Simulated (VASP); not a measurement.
AlAs:

```
CELL_PARAMETERS angstrom
0.00000 2.83040 2.83040
2.83040 0.00000 2.83040
2.83040 2.83040 0.00000
ATOMIC_POSITIONS crystal
As 0.75000 0.75000 0.75000
Al 0.00000 0.00000 0.00000
```

A sound run:

```yaml
Program: VASP 6.6.1
Task: dielectric tensor
Functional: PBE
Potentials_or_basis: VASP PAW PBE potentials, release 64 (As, Al)
Cutoff: 800 eV
k_mesh: 14 × 14 × 14
Occupations: gaussian, width 0.01 eV
Spin: no spin polarisation
```

It gives band gap on the k mesh 1.44 eV, indirect (least direct gap 2.06 eV).

Problem. What do these careless settings give instead: cutoff 350 eV in place of 800 eV; k mesh 7 × 7 × 7 in place of 14 × 14 × 14?

Solution. Band gap on the k mesh 1.54 eV, indirect (least direct gap 2.06 eV). The run converged, but these numbers show the error of the settings and aren't properties of the crystal.

Run times: of two timed runs behind this (inputs of 2 atoms), the shorter took 27 s of wall time and the longer 10 min, on one MPI rank of Intel Xeon 6975P-C (Granite Rapids). The hosts were shared with other jobs, which can slow a run.
